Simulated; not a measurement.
## CaMgAsO4F (C2/c): the band gap by level of theory

All numbers come from an electronic-structure code. No magnetic order and no zero-point or thermal motion.

The cell is CaMgAsO4F (C2/c) from a database structure; cell and atoms were relaxed with r2SCAN. It is monoclinic, C2/c (No. 15); a = 6.698 Å, b = 8.944 Å, c = 7.065 Å, β = 113.4° in the conventional setting, 12.14 Å³ an atom. Ca is surrounded by 1 F at 2.24 Å and 6 O at 2.42–2.63 Å; Mg is surrounded by 2 F at 1.91 Å and 4 O at 2.07–2.12 Å; As is surrounded by 4 O at 1.69 Å; O is surrounded by 1 As at 1.69 Å and 1 Mg at 2.07 Å and 1 Ca at 2.45 Å; O is surrounded by 1 As at 1.69 Å and 1 Mg at 2.12 Å and 2 Ca at 2.42–2.63 Å; F is surrounded by 2 Mg at 1.91 Å and 1 Ca at 2.24 Å.

```
Ca Mg As O F
1.0
     3.34909   -4.47177    0.00663
     3.34909    4.47177    0.00663
    -2.82142    0.00000    6.47694
Ca Mg As O F
2 2 2 8 2
Direct
  0.33220 0.66780 0.25000
  0.66780 0.33220 0.75000
  0.00000 0.00000 0.00000
  0.00000 0.00000 0.50000
  0.67866 0.32134 0.25000
  0.32134 0.67866 0.75000
  0.38297 0.25894 0.07683
  0.74106 0.61703 0.42317
  0.10186 0.67152 0.87969
  0.32848 0.89814 0.62031
  0.89814 0.32848 0.12031
  0.67152 0.10186 0.37969
  0.61703 0.74106 0.92317
  0.25894 0.38297 0.57683
  0.08176 0.91824 0.25000
  0.91824 0.08176 0.75000
```

Band edges at fixed r2SCAN geometry:
```csv
level,k mesh,gap (eV),kind,edges,least direct gap (eV)
PBE,6×6×4,4.44,direct,Γ,4.44
PBE+SOC,6×6×4,4.44,direct,Γ,4.44
r2SCAN,6×6×4,5.11,direct,Γ,5.11
HSE06,4×4×2,6.32,direct,Γ,6.32
PBE0,4×4×2,7.07,direct,Γ,7.07
```
PBE: smearing of 0.02 eV; the others have fixed occupations.
Wave cutoffs: 420 eV, 500 eV (r2SCAN).

With HSE06 the gap is 6.32 eV and direct, at Γ. Spin-orbit coupling changes the PBE gap by 0.00 eV, to 4.44 eV.

r2SCAN covers 36 % of the step from PBE to HSE06. Spin-orbit coupling moves the least or the direct gap by up to 0.01 eV, so it can be left out where a tenth of an eV counts. All these functionals give a gap of the same kind, direct.

r2SCAN (ground state on 4×4×4): ε∞: a tensor with principal values 2.75, 2.81, 2.87. Born charges, averaged over directions: Ca +2.44, Mg +2.20, As +3.21, O -1.69 to -1.62, F -1.22 e. The program notes that the ground state's band table doesn't vouch for all the bands that the response reads.

Only the levels marked +SOC include spin-orbit coupling.

The meshes of the hybrids are coarse, so their gaps aren't converged to the digits shown.

Timing: 8 timed runs behind this (inputs of 16 atoms) took 31 s to 2.4 min of wall time each (median 47 s), on one NVIDIA H100 GPU, with 2 threads of AMD EPYC 7R13 (Zen 3). Among them: PBE relaxation, 31 s; PBE band structure, 36 s; r2SCAN single point, 42 s; r2SCAN relaxation, 52 s; PBE0 single point, 1.9 min; HSE06 single point, 2.4 min. The times give a sense of scale, and aren't a controlled comparison. The hosts were shared with other jobs. The program was a development build.
